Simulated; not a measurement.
Two states of Cs2KCrF6

```
CELL_PARAMETERS angstrom
0.00000 4.50705 4.50705
4.50705 0.00000 4.50705
4.50705 4.50705 0.00000
ATOMIC_POSITIONS crystal
K 0.50000 0.50000 0.50000
Cr 0.00000 0.00000 0.00000
F 0.78500 0.21500 0.21500
F 0.21500 0.78500 0.21500
F 0.21500 0.78500 0.78500
F 0.78500 0.21500 0.78500
F 0.21500 0.21500 0.78500
F 0.78500 0.78500 0.21500
Cs 0.25000 0.25000 0.25000
Cs 0.75000 0.75000 0.75000
```

The numbers come from plane-wave PAW DFT: PBE, 420 eV, 5×5×5 Γ-centred k points, gaussian occupations (width 0.052 eV). Nothing was relaxed. The cell carries a charge of -1 e on a uniform background.

State A: Cr2 up (collinear spin). State B: no moments (no spin polarisation).

Task: Compare the two self-consistent states.

Result: State A is lower by 142.2 meV an atom at zero smearing; in free energy at this smearing B lies +139.9 meV an atom from A.

```json
{"state": "A", "free energy (meV/atom)": "0.0", "largest moment in a small sphere (μB)": "2.87", "net moment (μB/cell)": "3.98", "gap on mesh (eV)": "metal", "pressure (GPa)": "n/a", "largest force (eV/Å)": "1.75"}
{"state": "B", "free energy (meV/atom)": "139.9", "largest moment in a small sphere (μB)": "0.00", "net moment (μB/cell)": "0.00", "gap on mesh (eV)": "metal", "pressure (GPa)": "n/a", "largest force (eV/Å)": "1.37"}
```

Origin: a database entry at a rescaled volume. Caveats: semilocal functionals often miss the gap of such magnets; atoms or cell far from equilibrium; charged cell with a uniform background.

Cost: of two timed runs behind this (inputs of 10 atoms), the shorter needed 31 s of wall time and the longer 48 s, on 2 threads (processor not recorded). The program was a development build.
